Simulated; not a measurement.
InAs, space group P6_3mc, a calculation of the elastic constants

With the DFT code, driven from Python.

Interactive session:
```pycon
>>> from dataclasses import replace
>>> import dft
>>> import numpy as np
>>> lattice = dft.Lattice.of(
...     [4.3114, 0.0, 0.0],
...     [-2.1557, 3.733782, 0.0],
...     [0.0, 0.0, 7.088786],
... )
>>> sites = [
...     ('In', [2 / 3, 1 / 3, 0.500588]),
...     ('In', [1 / 3, 2 / 3, 0.000588]),
...     ('As', [2 / 3, 1 / 3, 0.874912]),
...     ('As', [1 / 3, 2 / 3, 0.374912]),
... ]
>>> xtal = dft.Crystal(lattice=lattice)
>>> for symbol, position in sites:
...     xtal = xtal.atom(symbol, position)
...
>>> xtal.resolved().tree()['lattice']
((4.3114, 0.0, 0.0), (-2.1557, 3.733782, 0.0), (0.0, 0.0, 7.088786))
>>> calc = (
...     xtal.calculation()
...     .basis(470)
...     .occupations('Fermi-Dirac')
...     .functional('pbesol')
...     .kpoints(6, 6, 4)
... )
>>> rest = calc.relax(cell=True).run().lattice
>>> relaxed = dft.Crystal(lattice=dft.Lattice.of(rest.cell_ang))
>>> for site in rest.sites:
...     relaxed = relaxed.atom(site.symbol, site.position_frac)
...
>>> calc = replace(calc, crystal=relaxed)
>>> print('relaxed volume {:.3f} A^3'.format(abs(np.linalg.det(rest.cell_ang))))
relaxed volume 112.851 A^3
>>> result = calc.elastic('clamped-ion').run()
>>> elastic = result.elastic
>>> print(np.array2string(np.round(elastic.c_gpa, 1) + 0.0, suppress_small=True))
[[119.8  29.9  16.1   0.    0.    0. ]
 [ 29.9 119.8  16.1   0.    0.    0. ]
 [ 16.1  16.1 135.2   0.    0.    0. ]
 [  0.    0.    0.   29.6   0.    0. ]
 [  0.    0.    0.    0.   29.6   0. ]
 [  0.    0.    0.    0.    0.   45. ]]
>>> print('Voigt stress of the unstrained cell (GPa, tension positive):', np.round(elastic.sigma0_gpa, 3) + 0.0)
Voigt stress of the unstrained cell (GPa, tension positive): [0.006 0.006 0.011 0.    0.    0.   ]
>>> print('smallest eigenvalue of C:', round(elastic.stability.min_eigenvalue_gpa, 1), 'GPa; tensor positive definite:', elastic.stability.min_eigenvalue_gpa > 0)
smallest eigenvalue of C: 29.6 GPa; tensor positive definite: True
>>> if elastic.stability.min_eigenvalue_gpa > 0:
...     for name, value in elastic.moduli.to_plain().items():
...         print(f'{name:14s} {value:9.3f}')
...
k_voigt_gpa       55.426
k_reuss_gpa       55.424
k_hill_gpa        55.425
g_voigt_gpa       41.696
g_reuss_gpa       38.795
g_hill_gpa        40.245
youngs_gpa        97.208
poisson            0.208
```

Notes:
- A positive definite tensor excludes instabilities under uniform strain alone; phonons elsewhere in the zone can still be imaginary.
- The gap on the mesh is very small: a semilocal functional closes or nearly closes the gap of many narrow semiconductors.
- These are clamped-ion constants: where atoms have free coordinates under strain, the relaxed-ion ones can be far smaller or negative, so this tensor doesn't settle whether the crystal is stable.
- The structure comes from a database of computed cells and needn't be a stable or known phase.
- The constants belong to the cell that was strained; where it wasn't relaxed first it may be under stress.
- Finished in 2.3 min on 1 thread of Intel(R) Xeon(R) Processor @ 2.30GHz, on a shared host, peak memory 0.68 GiB.
